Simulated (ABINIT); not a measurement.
Wanted: the native input for an ABINIT 10.8.3 (patched build) run.

```
Task                : single point
Functional          : AM05
Potentials or basis : JTH PAW PBE v2.0
Cutoff              : 626 eV
k mesh              : 9 × 9 × 9
Occupations         : fermi-dirac, width 0.05 eV
Spin                : no spin polarisation
Fine-grid cutoff    : 1224.51 eV
```

Crystal: BeSe.

```
CELL_PARAMETERS angstrom
0.00000 2.53500 2.53500
2.53500 0.00000 2.53500
2.53500 2.53500 0.00000
ATOMIC_POSITIONS crystal
Se 0.75000 0.75000 0.75000
Be 0.00000 0.00000 0.00000
```

One way to write it, as run:

run.abi

```
# Pseudopotentials
pp_dirpath "./"
pseudos "Se.GGA_PBE-JTH.xml, Be.GGA_PBE-JTH.xml"

# Structure
acell 6.7747274576 6.7747274576 6.7747274576
rprim
     0.0000000000     0.7071067812     0.7071067812
     0.7071067812     0.0000000000     0.7071067812
     0.7071067812     0.7071067812     0.0000000000
ntypat 2
znucl 34 4
natom 2
typat 1 2
xcart
     7.1856835889     7.1856835889     7.1856835889
     0.0000000000     0.0000000000     0.0000000000

# Plane-wave basis
ecut 625.861884 eV
pawecutdg 45.0
pawxcdev 0

# k points
kptopt 1
ngkpt 9 9 9
nshiftk 1
shiftk 0.0 0.0 0.0

# Exchange and correlation
ixc -120135

# Bands and occupations
nband 9
occopt 3
tsmear 0.05 eV

# SCF cycle
nstep 100
tolvrs 1.0e-9

# Output
iomode 3
prtwf 0
prtden 0
prteig 0
prtebands 0
enunit 2
```

Potentials or basis: JTH PAW PBE v2.0.

Run with:

```bash
$ abinit run.abi > log 2>&1
```

Results of the run:

| Quantity | Value |
| --- | --- |
| Pressure | 3.2 GPa |
| Band gap on the k mesh | 2.53 eV, indirect (least direct gap 4.64 eV) |
| Valence electrons inside the program's atomic spheres | Se 4.12; Be 2.55 |

Caveat: the PAW data sets were made with another functional, which shifts forces and pressure a little; an odd mesh through Γ misses points on the zone boundary, where band edges often lie.

Run time: 16 s on 1 thread of Arm Neoverse V1, with other jobs on the host, peak memory 0.1 GiB.
